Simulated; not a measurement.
CaNi2:

```xyz
6
Lattice="0.0000 3.5627 3.5627 3.5627 0.0000 3.5627 3.5627 3.5627 0.0000" Properties=species:S:1:pos:R:3 pbc="T T T"
Ni    2.6720    2.6720    0.8907
Ni    2.6720    0.8907    2.6720
Ni    0.8907    2.6720    2.6720
Ni    0.8907    0.8907    0.8907
Ca    5.3440    5.3440    5.3440
Ca    3.5627    3.5627    3.5627
```

The cell is a database's computed one.

Base run:

| Item | Value |
| --- | --- |
| Program | unnamed code |
| Functional | PBE |
| Potentials or basis | built-in PAW |
| Cutoff | 600 eV |
| Density cutoff | 2400 eV |
| k mesh | 7 × 7 × 7 |
| Occupations | fermi-dirac, width 0.05 eV |
| Spin | collinear spin, ferromagnetic start |
| Starting moments | [1.0, 1.0, 1.0, 1.0, 0.0, 0.0] μB |

Its results: band gap on the k mesh none (metal or under the smearing width); pressure 3.0 GPa; net moment 0.00 μB per cell.

**Question.** The run is repeated on the same cell with these changes: functional from PBE to RPBE; cutoff from 600 eV to 420 eV (not typed: the program's choice for these potentials). What comes out?

**Answer.** Band gap on the k mesh none (metal or under the smearing width); pressure 6.7 GPa; net moment 0.00 μB per cell.

RPBE binds less tightly than PBE, so the same cell stands under more pressure.

Caveats: the starting moments weren't kept; the PAW data sets come from PBE, with cores solved anew for the run's functional, which leaves a small shift of forces and pressure (some runs).

Wall times with 6 atoms in the input: PBE single point, 61 s; RPBE band structure, 1.8 min. They ran on 2 threads of Intel Xeon at 2.5 GHz (Skylake/Cascade Lake). Launch command: `dft run input.yaml --threads 2 --pin off --max-ram 5120MiB --backend cpu --events-out ev --progress --plain --runs-dir out`. The times give a sense of scale, and aren't a controlled comparison. The hosts were shared, so the times are rough. The program was a development build.
